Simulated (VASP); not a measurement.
# Si (I4/mmm) in VASP: a series of runs

Runs on Si. Level: PBE+D3(BJ). Tasks: single point.

Everything below comes from runs of VASP 6.6.1. Logs are shortened: lines on timing, memory, paths and dates and some standing lists are left out, and cuts for length are marked.

**1. The cell of the first run**

Symmetry: I4/mmm, No. 139, tetragonal system. The conventional cell has a = 2.853 Å, b = 2.853 Å, c = 3.429 Å, α = 90.00°, β = 90.00°, γ = 90.00°. Within 3.5 Å of Si (site symmetry 4/mmm) lie 14 Si at 2.65 to 3.43 Å.

**2. Single point, PBE+D3(BJ)**

INCAR

```
PREC = Accurate
ENCUT = 520
EDIFF = 1E-6
ISMEAR = 0
SIGMA = 0.15
LREAL = False
LASPH = True
NELM = 100
ALGO = Normal
ISIF = 2
LWAVE = False
LCHARG = True
GGA = PE
IVDW = 12
LELF = True
LVHAR = True
NBANDS = 8
```

KPOINTS

```
regular mesh
0
Gamma
  24 24 24
```

POSCAR

```
Si
1.0
    0.0000000000      2.0172011115      1.7146209447
    2.0172011115      0.0000000000      1.7146209447
    2.0172011115      2.0172011115      0.0000000000
Si
1
Direct
    0.0000000000      0.0000000000      0.0000000000
```

Potentials or basis: VASP PAW PBE potentials, release 64 (Si).

Run with:

```console
> cat potpaw_PBE.64/Si/POTCAR > POTCAR
> mpirun -np 1 vasp_std > vasp.out
```

OUTCAR:

```text
PREC = Accurate
   ENCUT = 520
   EDIFF = 1E-6
   ISMEAR = 0
   LREAL = False
   LASPH = True
   NELM = 100
   ISIF = 2
   GGA = PE
   IVDW = 12
 IVDW          = 12

 ion  position               nearest neighbor table
   1  0.000  0.000  0.000-

  LATTYP: Found a body centered tetragonal cell.
 ALAT       =     2.8527531699
 C/A-ratio  =     1.2020815280

  Lattice vectors:

 A1 = (   0.0000000000,  -2.0172011115,  -1.7146209447)
 A2 = (   0.0000000000,   2.0172011115,  -1.7146209447)
 A3 = (   2.0172011115,   0.0000000000,   1.7146209447)

Analysis of symmetry for initial positions (statically):
=====================================================================
 Subroutine PRICEL returns:
 Original cell was already a primitive cell.

 Routine SETGRP: Setting up the symmetry group for a
 body centered tetragonal supercell.

 Subroutine GETGRP returns: Found 16 space group operations
 (whereof 16 operations were pure point group operations)
 out of a pool of 16 trial point group operations.

The static configuration has the point symmetry D_4h.

Analysis of symmetry for dynamics (positions and initial velocities):
=====================================================================
 Subroutine PRICEL returns:
 Original cell was already a primitive cell.

 Routine SETGRP: Setting up the symmetry group for a
 body centered tetragonal supercell.

 Subroutine GETGRP returns: Found 16 space group operations
 (whereof 16 operations were pure point group operations)
 out of a pool of 16 trial point group operations.

The dynamic configuration has the point symmetry D_4h.

 Subroutine INISYM returns: Found 16 space group operations
 (whereof 16 operations are pure point group operations),
 and found     1 'primitive' translations

----------------------------------------------------------------------------------------

                                     Primitive cell

  volume of cell :      13.9539

  direct lattice vectors                    reciprocal lattice vectors
     0.000000000  2.017201111  1.714620945    -0.247868196  0.247868196  0.291609642
     2.017201111  0.000000000  1.714620945     0.247868196 -0.247868196  0.291609642
     2.017201111  2.017201111  0.000000000     0.247868196  0.247868196 -0.291609642

  length of vectors
     2.647456385  2.647456385  2.852753170     0.455975294  0.455975294  0.455975294

[... 79 lines left out ...]
   LREAL  =      F    real-space projection
   EDIFFG = 0.1E-04   stopping-criterion for IOM
   NSW    =      0    number of steps for IOM
   IBRION =     -1    ionic relax: 0-MD 1-quasi-New 2-CG
   NFREE  =      0    steps in history (QN), initial steepest desc. (CG)
   ISIF   =      2    stress and relaxation
   ISYM   =      2    0-nonsym 1-usesym 2-fastsym
   POTIM  = 0.5000    time-step for ionic-motion
   TEBEG  =    0.0;   TEEND  =   0.0 temperature during run
   PSTRESS=    0.0 pullay stress
   NELECT =       4.0000    total number of electrons
   NUPDOWN=      -1.0000    fix difference up-down
   EMIN   =  10.00;   EMAX   =-10.00  energy-range for DOS
   EFERMI =   0.00;   METHOD = LEGACY
   ISMEAR =     0;   SIGMA  =   0.15  broadening in eV -4-tet -1-fermi 0-gaus
   EFERMI_NEDOS =   21; number of points for ismear=-14 and -15
   IALGO  =     38    algorithm
   IMIX   =      4    mixing-type and parameters
     AMIX     =   0.40;   BMIX     =  1.00
     AMIX_MAG =   1.60;   BMIX_MAG =  1.00
  volume/ion in A,a.u.               =      13.95        94.17
  Fermi-wavevector in a.u.,A,eV,Ry     =   1.079434  2.039834 15.853198  1.165177
  Thomas-Fermi vector in A             =   2.215399
   LORBIT       =      0    0 simple, 1 ext, 2 COOP (PROOUT), +10 PAW based schemes
   GGA     = PE    functional components
   LHFCALC =     F    Hartree Fock is set to
   AEXX    =    0.0000 exact exchange contribution
   IVDW    =    12    specifies the selected vdW correction
   LEPSILON=     F    determine dielectric tensor
   LRPA    =     F    only Hartree local field effects (RPA)
 non-spin polarized calculation
 Gauss-broadening in eV      SIGMA  =   0.15
  energy-cutoff  :      520.00
  volume of cell :       13.95
 maximum number of plane-waves:       410
   NGX =  9   NGY =  9   NGZ = 11

 number of electron       4.0000000 magnetization

 Free energy of the ion-electron system (eV)
  ---------------------------------------------------
  ext. energy  EPLUGINS =         0.00000000
  ---------------------------------------------------
  free energy    TOTEN  =        -4.89629562 eV

  energy without entropy =       -4.89149779  energy(sigma->0) =       -4.89389671

 E-fermi :  10.6395     XC(G=0): -11.3416

 val. band max:       10.6304107747   @ k =  -0.1667   0.4167   0.3333
 cond. band min:      10.6438044960   @ k =  -0.1250   0.3333   0.2500
 fundamental gap:      0.0133937213
 Fermi energy:        10.6394949418

 k-point     1 :       0.0000    0.0000    0.0000
  band No.  band energies     occupation
      1      -4.1335      2.00000
      2      22.0765      0.00000
      3      22.4452      0.00000
      4      22.4452      0.00000
      5      22.4789      0.00000
      6      22.4789      0.00000
      7      24.4408      0.00000
      8      26.5163      0.00000
[... 243 lines left out ...]
 k-point    24 :       0.4583    0.0417    0.0000
  band No.  band energies     occupation
      1       1.9539      2.00000
      2       4.8648      2.00000
      3      17.2028      0.00000
      4      19.7536      0.00000
      5      20.5551      0.00000
      6      22.1308      0.00000
      7      26.5043      0.00000
      8      29.3342      0.00000

 [... further k-points ...]

------------------------ aborting loop because EDIFF is reached ----------------------------------------

 Edisp (eV)   -0.44462

 E8    (eV) :    -0.1817

  FORCE on cell =-STRESS in cart. coord.  units (eV):
  Direction    XX          YY          ZZ          XY          YZ          ZX
  --------------------------------------------------------------------------------------
  -------------------------------------------------------------------------------------
  Total      -0.06136    -0.06136    -0.26100     0.00000     0.00000     0.00000
  in kB      -7.04531    -7.04531   -29.96785     0.00000     0.00000     0.00000
  external pressure =      -14.69 kB  Pullay stress =        0.00 kB

 VOLUME and BASIS-vectors are now :
 -----------------------------------------------------------------------------
  energy-cutoff  :      520.00
  volume of cell :       13.95
      direct lattice vectors                 reciprocal lattice vectors
     0.000000000  2.017201111  1.714620945    -0.247868196  0.247868196  0.291609642
     2.017201111  0.000000000  1.714620945     0.247868196 -0.247868196  0.291609642
     2.017201111  2.017201111  0.000000000     0.247868196  0.247868196 -0.291609642

 POSITION                                       TOTAL-FORCE (eV/Angst)
 -----------------------------------------------------------------------------------
      0.00000      0.00000      0.00000        -0.000000      0.000000      0.000000
 -----------------------------------------------------------------------------------
    total drift:                                0.000000      0.000000     -0.000000

  FREE ENERGIE OF THE ION-ELECTRON SYSTEM (eV)
  ---------------------------------------------------
  free  energy   TOTEN  =        -5.3409118441 eV

  energy  without entropy=       -5.3361140130  energy(sigma->0) =       -5.33851293
```

It took 30 s on 1 thread of Intel Xeon 6975P-C (Granite Rapids), shared host; peak memory 0.22 GiB.

Results:

```yaml
Free_energy: -5.3409 eV
Pressure: -1.5 GPa
Band_gap_on_the_k_mesh: zero (band 2 reaches 22.08 eV, above the bottom of band 3 at 6.81 eV)
Dispersion_energy_per_atom: -0.445 eV
```

Stress tensor (GPa, compression positive):
```
-0.70  0.00  0.00
 0.00 -0.70  0.00
 0.00  0.00 -3.00
```

Caveat: pairwise dispersion overbinds metals, which lowers pressure and volume.

**3. Single point, PBE+D3(BJ)**

INCAR

```
  PREC = Accurate
  ENCUT = 520
  EDIFF = 1E-6
  ISMEAR = 0
  SIGMA = 0.15
  LREAL = F
  LASPH = T
  NELM = 60
  ALGO = Normal
  ISIF = 2
  LWAVE = F
  LCHARG = T
  GGA = PE
  IVDW = 12
  LELF = T
  LVHAR = T
  NBANDS = 8
```

KPOINTS is that of step 2.

POSCAR

```
Si
1.0
    0.0000000000      2.0758245304      1.6191431337
    2.0758245304      0.0000000000      1.6191431337
    2.0758245304      2.0758245304      0.0000000000
Si
1
Direct
    0.0000000000      0.0000000000      0.0000000000
```

Potentials or basis: VASP PAW PBE potentials, release 64 (Si).

Run with:

```console
> cat potpaw_PBE.64/Si/POTCAR > POTCAR
> mpirun -np 1 vasp_std > vasp.out
```

Wall time 30 s (1 thread of Intel Xeon 6975P-C (Granite Rapids), shared host); peak memory 0.21 GiB.

It converged, with:

* Free energy: -5.3465 eV
* Pressure: -0.9 GPa
* Band gap on the k mesh: zero (band 2 reaches 22.17 eV, above the bottom of band 3 at 6.61 eV)
* Dispersion energy per atom: -0.444 eV

Stress tensor (GPa, compression positive):
```
-1.06  0.00  0.00
 0.00 -1.06  0.00
 0.00  0.00 -0.70
```

Levels at points of the mesh, in eV from the Fermi level:
```csv
k point,band 1,band 2,band 3,band 4,band 5,band 6
"(0.00, 0.00, 0.00)",-14.72,11.58,12.02,12.02,12.08,12.08
"(0.50, 0.00, 0.00)",-7.36,-6.98,6.39,8.38,9.17,10.64
"(0.50, 0.50, 0.00)",-2.31,-0.08,0.42,0.42,2.69,3.35
"(0.50, 0.00, 0.50)",-6.52,-6.36,4.66,6.27,6.74,9.19
```

Caveat: pairwise dispersion overbinds metals, which lowers pressure and volume.

**4. Single point, PBE+D3(BJ)**

INCAR

```
PREC = Accurate ; ENCUT = 520
EDIFF = 1E-6 ; ISMEAR = 0
SIGMA = 0.15 ; LREAL = False
LASPH = True ; NELM = 100
ALGO = Normal ; ISIF = 2
LWAVE = False ; LCHARG = False
GGA = PE ; IVDW = 12
NBANDS = 8
```

KPOINTS is that of step 3.

POSCAR

```
Si
1.0
    0.0000000000      1.7508182164      2.2760636813
    1.7508182164      0.0000000000      2.2760636813
    1.7508182164      1.7508182164      0.0000000000
Si
1
Direct
    0.0000000000      0.0000000000      0.0000000000
```

Run with:

```console
> cat potpaw_PBE.64/Si/POTCAR > POTCAR
> mpirun -np 1 vasp_std > vasp.out
```

Run time: 22 s. Hardware: 1 thread of Intel Xeon 6975P-C (Granite Rapids), shared host; peak memory 0.22 GiB.

The run converged. Its results:

```
Free energy                : -5.3260 eV
Pressure                   : 1.8 GPa
Band gap on the k mesh     : zero (band 2 reaches 20.20 eV, above the bottom of band 3 at 6.12 eV)
Dispersion energy per atom : -0.445 eV
```

Stress tensor (GPa, compression positive):
```
 3.10  0.00  0.00
 0.00  3.10  0.00
 0.00  0.00 -0.88
```

Levels at points of the mesh, in eV from the Fermi level:
| k point | band 1 | band 2 | band 3 | band 4 | band 5 | band 6 |
| --- | --- | --- | --- | --- | --- | --- |
| (0.00, 0.00, 0.00) | -14.74 | 9.62 | 10.47 | 11.72 | 12.07 | 12.07 |
| (0.50, 0.00, 0.00) | -7.40 | -7.03 | 4.85 | 6.92 | 12.82 | 14.49 |
| (0.50, 0.50, 0.00) | -8.37 | -7.27 | 6.52 | 7.14 | 7.14 | 11.17 |
| (0.50, 0.00, 0.50) | -4.10 | -2.16 | 0.96 | 3.72 | 4.26 | 5.32 |

Caveat: pairwise dispersion overbinds metals, which lowers pressure and volume.

**5. Single point, PBE+D3(BJ)**

INCAR

```
  PREC = Accurate
  ENCUT = 520
  EDIFF = 1E-6
  ISMEAR = 0
  SIGMA = 0.15
  LREAL = F
  LASPH = T
  NELM = 100
  ALGO = Normal
  ISIF = 2
  LWAVE = F
  LCHARG = F
  GGA = PE
  IVDW = 12
  NBANDS = 8
```

KPOINTS

```
Automatic mesh
0
Gamma
  24 24 24
```

POSCAR

```
Si
1.0
    0.0000000000      1.9646848590      1.8075100703
    1.9646848590      0.0000000000      1.8075100703
    1.9646848590      1.9646848590      0.0000000000
Si
1
Direct
    0.0000000000      0.0000000000      0.0000000000
```

Run with:

```console
> cat potpaw_PBE.64/Si/POTCAR > POTCAR
> mpirun -np 1 vasp_std > vasp.out
```

Wall time 29 s (1 thread of Intel Xeon 6975P-C (Granite Rapids), shared host); peak memory 0.22 GiB.

Results (log left out):

- Free energy: -5.3342 eV
- Pressure: -1.8 GPa
- Band gap on the k mesh: zero (band 2 reaches 22.13 eV, above the bottom of band 3 at 7.23 eV)
- Dispersion energy per atom: -0.445 eV

Stress tensor (GPa, compression positive):
```
-1.36  0.00  0.00
 0.00 -1.36  0.00
 0.00  0.00 -2.64
```

Levels at points of the mesh, in eV from the Fermi level:
| k point | band 1 | band 2 | band 3 | band 4 | band 5 |
| --- | --- | --- | --- | --- | --- |
| (0.00, 0.00, 0.00) | -14.84 | 11.43 | 11.64 | 11.64 | 11.77 |
| (0.50, 0.00, 0.00) | -7.73 | -7.22 | 7.87 | 9.56 | 9.94 |
| (0.50, 0.50, 0.00) | -4.70 | -3.19 | 2.20 | 2.20 | 3.67 |
| (0.50, 0.00, 0.50) | -5.96 | -5.24 | 3.49 | 4.26 | 4.71 |

Caveat: pairwise dispersion overbinds metals, which lowers pressure and volume.

**6. The runs side by side**

```csv
cell,gap on the mesh (eV),pressure (GPa)
"a = 2.647, b = 2.647, c = 2.853 Å, angles 57.4, 57.4, 65.2°, 1 atom",none,-1.5
"a = 2.633, b = 2.633, c = 2.936 Å, angles 56.1, 56.1, 67.8°, 1 atom",none,-0.9
"a = 2.872, b = 2.872, c = 2.476 Å, angles 64.5, 64.5, 51.1°, 1 atom",none,1.8
"a = 2.670, b = 2.670, c = 2.778 Å, angles 58.6, 58.6, 62.7°, 1 atom",none,-1.8
```

Alike in all rows: task single point; level PBE+D3(BJ); potentials or basis VASP PAW PBE potentials, release 64 (Si); no spin polarisation; k mesh 24 × 24 × 24; cutoff (eV) 520; smearing gaussian 0.15 eV.

Caveats: pairwise dispersion overbinds metals, which lowers pressure and volume.

Absolute energies hang on the potentials; compare differences alone.
